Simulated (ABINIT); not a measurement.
The system is EuS.

```
CELL_PARAMETERS angstrom
0.00000 2.97850 2.97850
2.97850 0.00000 2.97850
2.97850 2.97850 0.00000
ATOMIC_POSITIONS crystal
Eu 0.00000 0.00000 0.00000
S 0.50000 0.50000 0.50000
```

Base run:

| Property | Result |
| --- | --- |
| Program | ABINIT 10.8.3 (patched build) |
| Functional | PBE |
| Potentials or basis | JTH PAW PBE v2.0 |
| Cutoff | 680 eV |
| k mesh | 6 × 6 × 6 |
| Occupations | fermi-dirac, width 0.05 eV |
| Spin | collinear spin, ferromagnetic start |
| Starting moments | [7.0, 0.0] μB |

Its results: band gap on the k mesh none (metal or under the smearing width); pressure -7.2 GPa; net moment 1.18 μB per cell; site moments Eu +1.15; S -0.01 μB.

Q: The run is repeated on the same cell with these changes: k mesh from 6 × 6 × 6 to 3 × 3 × 3. What comes out?

A: Band gap on the k mesh none (metal or under the smearing width); pressure -6.5 GPa; net moment 1.43 μB per cell; site moments Eu +1.41; S -0.00 μB.

Caveats: some runs use coarse meshes; spin-orbit coupling is left out, which moves the levels of the heavy elements; the moment fell far below its start of 7 μB, so a state of higher moment may lie lower in energy; a cell with one magnetic atom can't hold antiferromagnetic order, which such compounds often take; without U or exact exchange the f levels are misplaced, which can shift volumes.

Of two timed runs behind this (PBE single point; inputs of 2 atoms), the shorter needed 48 s of wall time and the longer 2.7 min, on one thread of Arm Neoverse V2. Launch command: `abinit run.abi > log 2>&1`. The hosts were shared, so the times are rough.
